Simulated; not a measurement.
# Y2Ge2O7: gradients and densities at the nuclei, part 3 of 3

Wanted: quadrupolar parameters for every site of Y2Ge2O7, with a sense of how robust they are. The cell is a computed entry of the Materials Project. Planned: a single point, then r2SCAN, then PBE+SOC.

DFT, PBE, plane-wave PAW, default files, scalar-relativistic, as far as a step names no other. The steps go on from the part before.

### 4 Spin-orbit coupling

The input, input.yaml:

```yaml
crystal:
  lattice:
    - [0.0, 4.96008398, 4.96008398]
    - [4.96008398, 0.0, 4.96008398]
    - [4.96008398, 4.96008398, 0.0]
  atoms:
    - { symbol: "Y", position: [0.125, 0.625, 0.125] }
    - { symbol: "Y", position: [0.125, 0.125, 0.625] }
    - { symbol: "Y", position: [0.625, 0.125, 0.125] }
    - { symbol: "Y", position: [0.125, 0.125, 0.125] }
    - { symbol: Ge, position: [0.625, 0.625, 0.625] }
    - { symbol: Ge, position: [0.125, 0.625, 0.625] }
    - { symbol: Ge, position: [0.625, 0.625, 0.125] }
    - { symbol: Ge, position: [0.625, 0.125, 0.625] }
    - { symbol: O, position: [0.29841889, 0.70158111, 0.70158111] }
    - { symbol: O, position: [0.54841889, 0.95158111, 0.95158111] }
    - { symbol: O, position: [0.70158111, 0.70158111, 0.29841889] }
    - { symbol: O, position: [0.29841889, 0.29841889, 0.70158111] }
    - { symbol: O, position: [0.0, 0.0, 0.0] }
    - { symbol: O, position: [0.29841889, 0.70158111, 0.29841889] }
    - { symbol: O, position: [0.70158111, 0.29841889, 0.70158111] }
    - { symbol: O, position: [0.95158111, 0.54841889, 0.95158111] }
    - { symbol: O, position: [0.54841889, 0.54841889, 0.95158111] }
    - { symbol: O, position: [0.95158111, 0.95158111, 0.54841889] }
    - { symbol: O, position: [0.25, 0.25, 0.25] }
    - { symbol: O, position: [0.54841889, 0.95158111, 0.54841889] }
    - { symbol: O, position: [0.70158111, 0.29841889, 0.29841889] }
    - { symbol: O, position: [0.95158111, 0.54841889, 0.54841889] }
kpoints:
  mp_grid: { grid: [4, 4, 4] }
scf:
  occupations: { method: fermi_dirac, width: 0.02 }
hamiltonian:
  xc: pbe
  pseudopotentials: { kind: paw_fr }
output:
  forces: true
  stress: true
  populations: true
  efg:
    quadrupole_moments_barn: { Ge: -0.196, O: -0.02558 }
    contact_densities: true
magnetization:
  noncollinear: true
  spin_orbit: true
```

Started as:

```bash
dft run input.yaml --threads 1 --pin off --max-ram 2560MiB --backend cpu --events-out ev --progress --plain --runs-dir out
```

The program printed:

```text
Warning: RAYON_NUM_THREADS=1 ignored (pool sized by the plan → 1); use --threads N
Engine: dft, aarch64-unknown-linux-gnu
Pseudopotentials: kind: paw_fr
Pseudopotential: Y, paw_fr, valence charge 11, recommended cutoff 420 eV (normal), Y.paw#standard-fr
Pseudopotential: Ge, paw_fr, valence charge 14, recommended cutoff 420 eV (normal), Ge.paw#standard-fr
Pseudopotential: O, paw_fr, valence charge 6, recommended cutoff 420 eV (normal), O.paw#standard-fr
Functional definition: PBE
  parameter kappa = 0.804
  parameter beta = 0.06672455060314922
  exchange = pbe_x(kappa = kappa, mu = beta*pi^2/3)
  correlation = pbe_c(beta = beta)
non-collinear run that drives no moment, with spin-orbit: no starting moment large enough to seed its density (crystal.atoms[].spin), no starting occupations that ask for one, no magnetisation constraint and no magnetic field, so the semilocal B_xc is pinned to zero
Crystal: 22 atoms, lattice volume = 244.060 Å³
Basis set: ecut = 420 eV, 4693 PW (Γ), exchange–correlation on 96×96×96 points (8 copies of the dense FFT grid, shifted against one another)
Bands: 228, of which v1, the nominal top of the filled ones, is band 184 counted from 1 (183 counted from 0)
Symmetry: 48 space group operations + 48 with time reversal
Magnetic group: BNS 227.129 (UNI 1631), of the structure as read, at distance tolerance 6.2e-5 Å
k-points: 8 of 64
Projection manifold: j_resolved (fully-relativistic pseudo-atomic orbitals)
Non-local potential: Y, projectors of the file, l = 0: 3, l = 1: 4, l = 2: 4, l = 3: 2
Non-local potential: Ge, projectors of the file, l = 0: 2, l = 1: 4, l = 2: 6, l = 3: 2
Non-local potential: O, projectors of the file, l = 0: 2, l = 1: 4, l = 2: 2
PAW form: soft (Blöchl's): semilocal exchange-correlation on the pseudo side does not see the compensation charge
PAW one-centre angular grid: Y, 590 points (default); XC on 64 Gauss nodes
PAW one-centre angular grid: Ge, 590 points (default); XC on 64 Gauss nodes
PAW one-centre angular grid: O, 110 points (default); XC on 64 Gauss nodes
Initial density: superposition of atomic densities (chi_scale 0.1, normalization cell, long waves kept (reshape's long-wave potential 0.10 eV rms))
Initial wavefunctions: pseudopotential atomic-orbital guess
Functional: x = pbe(κ = 0.804, μ = 0.2195149727645171), c = pbe(β = 0.06672455060314922)
SCF iter   1: F=—  HF=-40550.776760 eV  |F-HF|=—  |Δ(HF+E_count)|=         —  Δρ=8.12e-2  dr2=2.28e1  dr2_m=0.00e0 (ungated)  ethr=3.10e-3  |M|=0.00e0 ∫|m|=0.00e0 μB  |m|>n=0.0e0 m-floor=0.0e0 τ_xc=0.0e0  β_m=0.30  ⟨swp⟩=5.8  Hψ=3933  notcnv=0  defer=130
preconditioner: auto → Resta (q_TF=auto, 2.603 Å⁻¹)  ε∞=4.0  [insulator: Δε(μ)=3.378 eV  Ē_g=18.134 eV  σ=0.020 eV  W_gap=1.00  n_scr=64 (ndim 8)  ℏωp=31.5 eV  f_vac=0.000  D(μ)=0.00/eV (n_scr^D=0)  ε∞_Penn≈4.0]
spin=Noncollinear: Resta preconditioning applied to the charge; magnetization (m_x, m_y, m_z) channels mix plain (no charge-response kernel on spin).
SCF iter   2: F=—  HF=-40546.939029 eV  |F-HF|=—  |Δ(HF+E_count)|=    3.84e0  Δρ=5.42e-2  dr2=1.01e1  dr2_m=0.00e0 (ungated)  ethr=3.10e-3  |M|=0.00e0 ∫|m|=0.00e0 μB  |m|>n=0.0e0 m-floor=0.0e0 τ_xc=0.0e0  β_m=0.57  ⟨swp⟩=2.0  Hψ=1452  notcnv=0  defer=300
SCF iter   3: F=—  HF=-40544.204105 eV  |F-HF|=—  |Δ(HF+E_count)|=    2.73e0  Δρ=1.35e-2  dr2=5.37e-1  dr2_m=0.00e0 (ungated)  ethr=3.10e-3  |M|=0.00e0 ∫|m|=0.00e0 μB  |m|>n=0.0e0 m-floor=0.0e0 τ_xc=0.0e0  β_m=0.59  ⟨swp⟩=3.0  Hψ=1610  notcnv=0  defer=308
SCF iter   4: F=—  HF=-40544.161113 eV  |F-HF|=—  |Δ(HF+E_count)|=   4.30e-2  Δρ=5.29e-3  dr2=5.41e-2  dr2_m=0.00e0 (ungated)  ethr=2.92e-4  |M|=0.00e0 ∫|m|=0.00e0 μB  |m|>n=0.0e0 m-floor=0.0e0 τ_xc=0.0e0  β_m=0.77  ⟨swp⟩=2.1  Hψ=1352  notcnv=0  defer=308
SCF iter   5: F=—  HF=-40544.183953 eV  |F-HF|=—  |Δ(HF+E_count)|=   2.28e-2  Δρ=1.90e-3  dr2=6.78e-3  dr2_m=0.00e0 (ungated)  ethr=2.94e-5  |M|=0.00e0 ∫|m|=0.00e0 μB  |m|>n=0.0e0 m-floor=0.0e0 τ_xc=0.0e0  β_m=0.73  ⟨swp⟩=2.0  Hψ=1210  notcnv=0  defer=308
SCF iter   6: F=—  HF=-40544.185640 eV  |F-HF|=—  |Δ(HF+E_count)|=   1.69e-3  Δρ=5.85e-4  dr2=6.64e-4  dr2_m=0.00e0 (ungated)  ethr=3.68e-6  |M|=0.00e0 ∫|m|=0.00e0 μB  |m|>n=0.0e0 m-floor=0.0e0 τ_xc=0.0e0  β_m=0.79  ⟨swp⟩=2.0  Hψ=1223  notcnv=0  defer=308
SCF iter   7: F=—  HF=-40544.186175 eV  |F-HF|=—  |Δ(HF+E_count)|=   5.34e-4  Δρ=1.68e-4  dr2=6.37e-5  dr2_m=0.00e0 (ungated)  ethr=3.61e-7  |M|=0.00e0 ∫|m|=0.00e0 μB  |m|>n=0.0e0 m-floor=0.0e0 τ_xc=0.0e0  β_m=0.84  ⟨swp⟩=2.0  Hψ=1462  notcnv=0  defer=308
SCF iter   8: F=—  HF=-40544.185944 eV  |F-HF|=—  |Δ(HF+E_count)|=   2.30e-4  Δρ=3.89e-5  dr2=3.60e-6  dr2_m=0.00e0 (ungated)  ethr=3.46e-8  |M|=0.00e0 ∫|m|=0.00e0 μB  |m|>n=0.0e0 m-floor=0.0e0 τ_xc=0.0e0  β_m=0.88  ⟨swp⟩=2.0  Hψ=1477  notcnv=0  defer=308
SCF iter   9: F=—  HF=-40544.185948 eV  |F-HF|=—  |Δ(HF+E_count)|=   3.44e-6  Δρ=2.06e-5  dr2=8.69e-7  dr2_m=0.00e0 (ungated)  ethr=1.96e-9  |M|=0.00e0 ∫|m|=0.00e0 μB  |m|>n=0.0e0 m-floor=0.0e0 τ_xc=0.0e0  β_m=0.82  ⟨swp⟩=2.0  Hψ=1462  notcnv=0  defer=308
SCF iter  10: F=-40544.185948 eV  HF=-40544.185948 eV  |F-HF|=1.84e-8  |Δ(HF+E_count)|=   4.50e-8  Δρ=3.81e-6  dr2=4.11e-8  dr2_m=0.00e0 (ungated)  ethr=5.43e-11  |M|=0.00e0 ∫|m|=0.00e0 μB  |m|>n=0.0e0 m-floor=0.0e0 τ_xc=0.0e0  ⟨swp⟩=10.4  Hψ=5133  notcnv=0
SCF 1 converged in 10 iterations: F = -40544.185948 eV  dr2 = 4.11e-8
SCF converged after 10 iterations
Magnetization: |M| = 0.0000 μB,  M = (+0.0000, +0.0000, +0.0000) μB
Absolute magnetization: 0.0000 μB (∫|m|)
  site 0: m = (+0.0000, +0.0000, +0.0000) μB, |m| = 0.0000 μB  (R = 0.89 Å)
  site 1: m = (+0.0000, +0.0000, +0.0000) μB, |m| = 0.0000 μB  (R = 0.89 Å)
  site 2: m = (+0.0000, +0.0000, +0.0000) μB, |m| = 0.0000 μB  (R = 0.89 Å)
  site 3: m = (+0.0000, +0.0000, +0.0000) μB, |m| = 0.0000 μB  (R = 0.89 Å)
  site 4: m = (+0.0000, +0.0000, +0.0000) μB, |m| = 0.0000 μB  (R = 0.79 Å)
  site 5: m = (+0.0000, +0.0000, +0.0000) μB, |m| = 0.0000 μB  (R = 0.79 Å)
  site 6: m = (+0.0000, +0.0000, +0.0000) μB, |m| = 0.0000 μB  (R = 0.79 Å)
  site 7: m = (+0.0000, +0.0000, +0.0000) μB, |m| = 0.0000 μB  (R = 0.79 Å)
  site 8: m = (+0.0000, +0.0000, +0.0000) μB, |m| = 0.0000 μB  (R = 0.79 Å)
  site 9: m = (+0.0000, +0.0000, +0.0000) μB, |m| = 0.0000 μB  (R = 0.79 Å)
  site 10: m = (+0.0000, +0.0000, +0.0000) μB, |m| = 0.0000 μB  (R = 0.79 Å)
  site 11: m = (+0.0000, +0.0000, +0.0000) μB, |m| = 0.0000 μB  (R = 0.79 Å)
  site 12: m = (+0.0000, +0.0000, +0.0000) μB, |m| = 0.0000 μB  (R = 0.89 Å)
  site 13: m = (+0.0000, +0.0000, +0.0000) μB, |m| = 0.0000 μB  (R = 0.79 Å)
  site 14: m = (+0.0000, +0.0000, +0.0000) μB, |m| = 0.0000 μB  (R = 0.79 Å)
  site 15: m = (+0.0000, +0.0000, +0.0000) μB, |m| = 0.0000 μB  (R = 0.79 Å)
  site 16: m = (+0.0000, +0.0000, +0.0000) μB, |m| = 0.0000 μB  (R = 0.79 Å)
  site 17: m = (+0.0000, +0.0000, +0.0000) μB, |m| = 0.0000 μB  (R = 0.79 Å)
  site 18: m = (+0.0000, +0.0000, +0.0000) μB, |m| = 0.0000 μB  (R = 0.89 Å)
  site 19: m = (+0.0000, +0.0000, +0.0000) μB, |m| = 0.0000 μB  (R = 0.79 Å)
  site 20: m = (+0.0000, +0.0000, +0.0000) μB, |m| = 0.0000 μB  (R = 0.79 Å)
  site 21: m = (+0.0000, +0.0000, +0.0000) μB, |m| = 0.0000 μB  (R = 0.79 Å)
Free energy (F): -40544.185948 eV
Harris-Foulkes:  -40544.185948 eV  (|F-HF|=1.84e-8)
Internal energy: -40544.185948 eV  (E = F + TS)
E sigma→0 (E₀):  -40544.185948 eV
Fermi energy:    11.615164 eV
--- Per-component energies (eV) ---
  E_band       = -598.909856
  E_kinetic    = 4155.900183
  E_local      = -15548.159259  (includes V_loc(G=0)·N_el)
  E_nonlocal   = 2573.012300
  E_hartree    = 6313.883323
  E_xc         = -2040.039005
  E_vxc        = -2390.418699  (∫ρ·V_xc dr)
  E_paw        = -21630.325357  (= ΣΔE_a)
  E_vpaw       = -2017.036247  (= ΣTr[D̂ρ^β])
  E_aug_tail   = 0.036890  (compensation charges beyond the density's cutoff)
  E_ewald      = -14368.495023
  E_smearing   = -0.000000  (= −TS)
  E_closure    = -0.000000  (closes the sum)
  Σ components = -40544.185948   (vs F -40544.185948, Δ=0.00e0)
--- Forces (eV/Å), atoms counted from 1 ---
  atom   1  Y     -0.00000000    -0.00000000     0.00000000
  atom   2  Y     -0.00000000     0.00000000    -0.00000000
  atom   3  Y      0.00000000     0.00000000    -0.00000000
  atom   4  Y      0.00000000     0.00000000     0.00000000
  atom   5  Ge     0.00000000    -0.00000000     0.00000000
  atom   6  Ge     0.00000000    -0.00000000    -0.00000000
  atom   7  Ge     0.00000000    -0.00000000     0.00000000
  atom   8  Ge     0.00000000     0.00000000    -0.00000000
  atom   9  O      0.26128520     0.00000000     0.00000000
  atom  10  O      0.26128520     0.00000000    -0.00000000
  atom  11  O      0.00000000    -0.00000000     0.26128520
  atom  12  O      0.00000000    -0.00000000    -0.26128520
  atom  13  O     -0.00000000    -0.00000000     0.00000000
  atom  14  O      0.00000000    -0.26128520    -0.00000000
  atom  15  O     -0.00000000     0.26128520    -0.00000000
  atom  16  O     -0.00000000     0.26128520     0.00000000
  atom  17  O      0.00000000    -0.00000000    -0.26128520
  atom  18  O      0.00000000    -0.00000000     0.26128520
  atom  19  O     -0.00000000    -0.00000000     0.00000000
  atom  20  O      0.00000000    -0.26128520     0.00000000
  atom  21  O     -0.26128520    -0.00000000     0.00000000
  atom  22  O     -0.26128520    -0.00000000    -0.00000000
  max |Σ_I F_I| component: 5.52e-17 eV/Å
--- Stress (GPa, compression-positive) ---
        5.975048       0.000000       0.000000
        0.000000       5.975048      -0.000000
        0.000000      -0.000000       5.975048
  P = ⅓ Tr σ = 5.9750 GPa (59.750 kbar)
--- PAW observables at the nuclei: V_zz in 10²¹ V/m², potentials from the cell's mean, atoms counted from 1 ---
  atom   1  Y  V_zz =   -12.799071   η = 0.0000   by run symmetry: allowed
            electrostatic potential = -5719.475672 V   contact ρ = 444478.580479 e/Å³
  atom   2  Y  V_zz =   -12.799071   η = 0.0000   by run symmetry: allowed
            electrostatic potential = -5719.475672 V   contact ρ = 444478.580479 e/Å³
  atom   3  Y  V_zz =   -12.799071   η = 0.0000   by run symmetry: allowed
            electrostatic potential = -5719.475672 V   contact ρ = 444478.580479 e/Å³
  atom   4  Y  V_zz =   -12.799071   η = 0.0000   by run symmetry: allowed
            electrostatic potential = -5719.475672 V   contact ρ = 444478.580479 e/Å³
  atom   5  Ge V_zz =    +1.485890   η = 0.0000   by run symmetry: allowed   C_q = -7.0420 MHz
            electrostatic potential = -4324.919368 V   contact ρ = 210363.317760 e/Å³
  atom   6  Ge V_zz =    +1.485890   η = 0.0000   by run symmetry: allowed   C_q = -7.0420 MHz
            electrostatic potential = -4324.919368 V   contact ρ = 210363.317760 e/Å³
  atom   7  Ge V_zz =    +1.485890   η = 0.0000   by run symmetry: allowed   C_q = -7.0420 MHz
            electrostatic potential = -4324.919368 V   contact ρ = 210363.317760 e/Å³
  atom   8  Ge V_zz =    +1.485890   η = 0.0000   by run symmetry: allowed   C_q = -7.0420 MHz
            electrostatic potential = -4324.919368 V   contact ρ = 210363.317760 e/Å³
  atom   9  O  V_zz =    +7.119424   η = 0.8789   by run symmetry: allowed   C_q = -4.4035 MHz
            electrostatic potential = -627.092867 V   contact ρ = 2156.863790 e/Å³
  atom  10  O  V_zz =    +7.119424   η = 0.8789   by run symmetry: allowed   C_q = -4.4035 MHz
            electrostatic potential = -627.092867 V   contact ρ = 2156.863790 e/Å³
  atom  11  O  V_zz =    +7.119424   η = 0.8789   by run symmetry: allowed   C_q = -4.4035 MHz
            electrostatic potential = -627.092867 V   contact ρ = 2156.863790 e/Å³
  atom  12  O  V_zz =    +7.119424   η = 0.8789   by run symmetry: allowed   C_q = -4.4035 MHz
            electrostatic potential = -627.092867 V   contact ρ = 2156.863790 e/Å³
  atom  13  O  V_zz =    +0.000000   η = 0.0000   by run symmetry: forbidden   C_q = -0.0000 MHz
            electrostatic potential = -627.170298 V   contact ρ = 2156.669580 e/Å³
  atom  14  O  V_zz =    +7.119424   η = 0.8789   by run symmetry: allowed   C_q = -4.4035 MHz
            electrostatic potential = -627.092867 V   contact ρ = 2156.863790 e/Å³
  atom  15  O  V_zz =    +7.119424   η = 0.8789   by run symmetry: allowed   C_q = -4.4035 MHz
            electrostatic potential = -627.092867 V   contact ρ = 2156.863790 e/Å³
  atom  16  O  V_zz =    +7.119424   η = 0.8789   by run symmetry: allowed   C_q = -4.4035 MHz
            electrostatic potential = -627.092867 V   contact ρ = 2156.863790 e/Å³
  atom  17  O  V_zz =    +7.119424   η = 0.8789   by run symmetry: allowed   C_q = -4.4035 MHz
            electrostatic potential = -627.092867 V   contact ρ = 2156.863790 e/Å³
  atom  18  O  V_zz =    +7.119424   η = 0.8789   by run symmetry: allowed   C_q = -4.4035 MHz
            electrostatic potential = -627.092867 V   contact ρ = 2156.863790 e/Å³
  atom  19  O  V_zz =    +0.000000   η = 0.0000   by run symmetry: forbidden   C_q = -0.0000 MHz
            electrostatic potential = -627.170298 V   contact ρ = 2156.669580 e/Å³
  atom  20  O  V_zz =    +7.119424   η = 0.8789   by run symmetry: allowed   C_q = -4.4035 MHz
            electrostatic potential = -627.092867 V   contact ρ = 2156.863790 e/Å³
  atom  21  O  V_zz =    +7.119424   η = 0.8789   by run symmetry: allowed   C_q = -4.4035 MHz
            electrostatic potential = -627.092867 V   contact ρ = 2156.863790 e/Å³
  atom  22  O  V_zz =    +7.119424   η = 0.8789   by run symmetry: allowed   C_q = -4.4035 MHz
            electrostatic potential = -627.092867 V   contact ρ = 2156.863790 e/Å³
--- Band table (eV; the first three rows and the last of 8) ---
[... 4 lines left out ...]
--- Löwdin populations: 22 sites ---
  site symbol       q [e]
     0      Y      9.8324
     1      Y      9.8324
     2      Y      9.8324
     3      Y      9.8324
     4     Ge     12.5483
     5     Ge     12.5483
     6     Ge     12.5483
     7     Ge     12.5483
     8      O      6.7107
     9      O      6.7107
    10      O      6.7107
    11      O      6.7107
    12      O      6.6217
    13      O      6.7107
    14      O      6.7107
    15      O      6.7107
    16      O      6.7107
    17      O      6.7107
    18      O      6.6217
    19      O      6.7107
    20      O      6.7107
    21      O      6.7107
  spilling = 0.003836 (of n_electrons = 184.000000)
```

It took 7 min on 1 thread of Arm Neoverse N1, shared host; peak memory 1.6 GiB.

At the end: gap on the mesh 3.42 eV, largest force 0.261 eV/Å, pressure 6.0 GPa.

Against step 2 (V_zz in 10²¹ V/m²):

```
site         atoms  V_zz, PBE  V_zz, PBE+SOC  η, PBE  η, PBE+SOC
   Y    1, 2, 3, …     -12.79         -12.80    0.00        0.00
  Ge    5, 6, 7, …       1.49           1.49    0.00        0.00
  O9  9, 10, 11, …       7.12           7.12    0.88        0.88
 O13        13, 19       0.00           0.00       –           –
```

The sizes of the gradients above 0.15 moved by 0.1 % in the median, 0.4 % at the site that moves most (small gradients counted from 0.15; Ge, 1.492 to 1.486).

### 5 Spectra that follow from step 2

¹⁷O (I = 5/2, Q = -25.58 mb) in zero field: pure quadrupole lines, for atoms at rest. Strengths are squared matrix elements for a powder, against the strongest line of the same site.

```
site  count  line (MHz)  strength
  O9     12        1.07      1.00
  O9     12        1.19      0.94
  O9     12        2.26      0.06
```

### 6 What came out

The summary covers parts 1 to 3.

| quantity | value |
| --- | --- |
| state (step 2) | gap on the mesh 3.42 eV, largest force 0.261 eV/Å, pressure 6.0 GPa |
| V_zz by site, step 2 (10²¹ V/m²) | Y -12.79, Ge 1.49, O9 7.12, O13 0.00 |
| largest C_Q in size, step 2 | 7.07 MHz, ⁷³Ge at Ge |
| step 3 (functional r2SCAN) against step 2 | 2.0 % in the median, 4 % at the site that moves most (small gradients counted from 0.15; Y, -12.79 to -13.28) |
| step 4 (spin-orbit coupling) against step 2 | 0.1 % in the median, 0.4 % at the site that moves most (small gradients counted from 0.15; Ge, 1.492 to 1.486) |

The largest gradient sits at Y (8 O at 2.15–2.46 Å). At O13 the site symmetry forces it to zero. The atoms are not relaxed at this level (largest force 0.26 eV/Å). Between PBE and r2SCAN the gradients differ by up to 4 %. Between PBE and PBE+SOC the gradients differ by up to 0.4 % at the worst site (0.1 % in the median). The ¹⁷O zero-field lines reach up to 2.26 MHz, for nuclei at rest; thermal motion mostly lowers such lines a little. At this cell the PBE pressure is 6 GPa, so with PBE the cell would grow if it were relaxed. These values lack spin–orbit coupling; step 4 shows how far it moves them, and its values are the better ones at heavy sites.

These are semilocal Kohn-Sham gaps, which aren't the measured quantity. Such gaps usually fall short of the measured ones.
